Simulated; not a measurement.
The system is SrCo2As2.

```
Sr As Co
1.0
    -1.99076    1.99076    5.72436
     1.99076   -1.99076    5.72436
     1.99076    1.99076   -5.72436
Sr As Co
1 2 2
Direct
  0.00000 0.00000 0.00000
  0.64865 0.64865 0.00000
  0.35135 0.35135 0.00000
  0.25000 0.75000 0.50000
  0.75000 0.25000 0.50000
```

The cell is a database's computed one.

Base run:

* Program: an electronic-structure code
* Functional: r2SCAN
* Potentials or basis: built-in PAW
* Cutoff: 500 eV
* Density cutoff: 2000 eV
* k mesh: 7 × 7 × 7
* Occupations: fermi-dirac, width 0.05 eV
* Spin: non-collinear spin, ferromagnetic start, spin-orbit coupling
* Starting moments: [[0.0, 0.0, 0.0], [0.0, 0.0, 0.0], [0.0, 0.0, 0.0], [0.0, 0.0, 2.0], [0.0, 0.0, 2.0]] μB

Its results: band gap on the k mesh none (metal or under the smearing width); pressure 0.0 GPa; net moment 1.45 μB per cell; largest force 0.075 eV/Å.

The run is repeated on the same cell with these changes: functional from r2SCAN to PBEsol; cutoff from 500 eV to 420 eV; density cutoff from 2000 eV to 1680 eV; k mesh from 7 × 7 × 7 to 9 × 9 × 9. What comes out?

Band gap on the k mesh none (metal or under the smearing width); pressure -2.6 GPa; net moment 1.11 μB per cell; largest force 0.269 eV/Å.

Several settings changed at once, so the effect can't be laid on one alone.

Caveats: the PAW data sets come from PBE, with cores solved anew for the run's functional, which leaves a small shift of forces and pressure; the magnetic or orbital state may not be the lowest (some runs).

Not every run made on this cell is shown here.

Wall time of the runs with 5 atoms in the input: PBEsol band structure with spin-orbit coupling, 6 min on 2 threads of Arm Neoverse V2; r2SCAN band structure with spin-orbit coupling, 8.3 min on 2 threads of Intel Xeon Platinum 8375C (Ice Lake). Launch command: `dft run input.yaml --threads 2 --pin off --max-ram 5632MiB --backend cpu --events-out ev --progress --plain --runs-dir out`. Each time covers all that its run computed. The hosts were shared, so the times are rough. The program was a development build.
